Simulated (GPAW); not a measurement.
Crystal: Sc3InN.

```xyz
5
Lattice="4.4482 0.0000 0.0000 0.0000 4.4482 0.0000 0.0000 0.0000 4.4482" Properties=species:S:1:pos:R:3 pbc="T T T"
In    0.0000    0.0000    0.0000
Sc    2.2241    0.0000    2.2241
Sc    0.0000    2.2241    2.2241
Sc    2.2241    2.2241    0.0000
N     2.2241    2.2241    2.2241
```

| Quantity | Value |
| --- | --- |
| Program | GPAW 26.7.0 |
| Task | single point |
| Functional | PBE |
| Potentials or basis | GPAW PAW data sets (gpaw-data 1.2.1) |
| Cutoff | 800 eV |
| Basis | pw |
| k mesh | 6 × 6 × 6 |
| Occupations | fermi-dirac, width 0.05 eV |
| Spin | no spin polarisation |

On this cell: pressure 1.1 GPa; largest force zero by symmetry; band gap on the k mesh none (metal or under the smearing width).

The same run follows on a disturbed copy (atoms moved at random, drawn with an rms of 0.05 Å):

```
In Sc N
1.0
     4.44820    0.00000    0.00000
     0.00000    4.44820    0.00000
     0.00000    0.00000    4.44820
In Sc N
1 3 1
Direct
  0.00783 0.99911 0.00153
  0.49653 0.99969 0.49883
  0.99776 0.49301 0.50084
  0.49981 0.50821 0.99095
  0.49560 0.50791 0.49327
```

Q: What does the disturbed cell give?

A: The energy (extrapolated to zero smearing) moves by +6.3 meV/atom; pressure 1.2 GPa; largest force 0.426 eV/Å; band gap on the k mesh none (metal or under the smearing width).

Forces in eV/Å, atoms in the order of the input:
```
In  -0.259  0.082 -0.099
Sc   0.120  0.237 -0.122
Sc  -0.025  0.302 -0.196
Sc  -0.001 -0.258  0.339
N    0.165 -0.362  0.080
```

Timing: of two timed runs behind this (PBE single point; inputs of 5 atoms), the shorter took 85 s of wall time and the longer 9.2 min, on one thread of Arm Neoverse V1 or Arm Neoverse V2. The hosts were shared with other jobs.
